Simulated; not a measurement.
**ScGa₃: checking dH/dP = V**

Theory: DFT r2SCAN, scalar-relativistic, plane waves, PAW. Run with 500 eV cutoff, 10×10×10 k-mesh, Gaussian smearing of 0.10 eV, no spin polarisation.

The relaxed crystal:

```
Sc Ga
1.0
     4.07544    0.00000    0.00000
     0.00000    4.07544    0.00000
     0.00000    0.00000    4.07544
Sc Ga
1 3
Cartesian
  0.0000 0.0000 0.0000
  0.0000 2.0377 2.0377
  2.0377 0.0000 2.0377
  2.0377 2.0377 0.0000
```

Cell and atoms were relaxed at each target pressure within the start's symmetry (Pm-3m), at zero temperature; other phases can be more stable under pressure. H = E + PV with P the target; E is the free energy at the smearing used, whose derivative the pressure is, per atom and counted from zero pressure. The mesh named is that at zero pressure; some other pressures ran on another.

```csv
P (GPa),V (Å³/atom),E − E0 (meV),H − H0 (meV)
0,16.922,0.0,0.0
3,16.367,5.0,311.5
8,15.597,30.9,809.7
15,14.763,88.8,1470.9
30,13.543,255.8,2791.6
60,12.054,661.5,5175.4
```

Q: Thermodynamics gives dH/dP = V along a relaxed path. Integrate V over P by the trapezoid rule and compare with the computed enthalpies.

A: With 1 eV/Å³ = 160.22 GPa, each step adds the mean volume times ΔP / 160.22:
```
P (GPa)  ∫V dP (meV) H − H0 (meV) difference (meV)
      3        311.7         311.5               0.2
      8        810.4         809.7               0.7
     15       1473.7        1470.9               2.7
     30       2798.7        2791.6               7.1
     60       5195.1        5175.4              19.6
```

V(P) curves upward, so the trapezoid rule runs high; integrating a smooth curve through the same points (P as a polynomial of degree 4 in ln V) puts that excess at about 17.9 meV at 60 GPa, against the 19.6 meV found.

Q: At 60 GPa, how much of the enthalpy change is stored energy and how much is the PV term?

A: E rises by 661 meV/atom and PV is 60 × 12.054 / 160.22 = 4514 meV/atom, so PV makes 87 % of ΔH. So between rival structures at high pressure a small difference in volume can outweigh the difference in energy: 1 % of this volume is worth 45.1 meV/atom at this pressure.

Q: What bulk modulus do the lowest pressures give?

A: From the pressures that the runs reached, -3.00 GPa (17.586 Å³) and 3.00 GPa (16.367 Å³), B = −ΔP/Δln V = 6.00 / 0.0718 = 84 GPa, a mean over that range.

Run times: 7 of the runs behind this (inputs of 4 atoms) took 41 s to 2.5 min of wall time each (median 62 s), on one thread of Arm Neoverse V2 or Intel Xeon at 2.5 GHz (Skylake/Cascade Lake). For example: r2SCAN cell relaxation, 2.5 min. Launch command: `dft run input.yaml --threads 1 --pin off --max-ram 2560MiB --backend cpu --events-out ev --progress --plain --runs-dir out`. The hosts were shared with other jobs. The program was a development build.
